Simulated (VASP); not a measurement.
A run of VASP 6.6.1 is set up as follows.

The input INCAR:

```
ALGO = Normal ; EDIFF = 1E-6
EDIFFG = -0.005 ; ENCUT = 600
GGA = PE ; IBRION = 2
ISIF = 3 ; ISMEAR = -1
LASPH = T ; LCHARG = F
LREAL = F ; LWAVE = F
NELM = 100 ; NSW = 100
PREC = Accurate ; SIGMA = 0.02
```

File KPOINTS:

```
k-points
0
Gamma
  9 9 9
```

POSCAR

```
AgO
1.0
    0.0000000000      2.4705732478      2.4705732478
    2.4705732478      0.0000000000      2.4705732478
    2.4705732478      2.4705732478      0.0000000000
Ag O
1 1
Direct
    0.0000000000      0.0000000000      0.0000000000
    0.2500000000      0.2500000000      0.2500000000
```

Potentials or basis: VASP PAW PBE potentials, release 64 (Ag, O).

Run with:

```sh
$ cat potpaw_PBE.64/Ag/POTCAR potpaw_PBE.64/O/POTCAR > POTCAR
$ mpirun -np 1 vasp_std > vasp.out
```

(1) Estimate the relaxed volume.

(2) Predict the space group after relaxing (to 0.05 Å).

(3) What does it give for the relaxed cell?

Answers

(1) 16.02 Å³/atom.

(2) F-43m (No. 216).

(3) a = 3.565 Å, b = 3.565 Å, c = 3.565 Å, α = 60.00°, β = 60.00°, γ = 60.00°.

Caveat: an odd number of electrons without spin polarisation forces a metal; a magnetic or distorted state may lie lower.

Cost: the PBE cell relaxation behind this (2 atoms in its input) needed 15 s of wall time on one MPI rank of Intel Xeon 6975P-C (Granite Rapids). The host was shared with other jobs, which can slow a run.
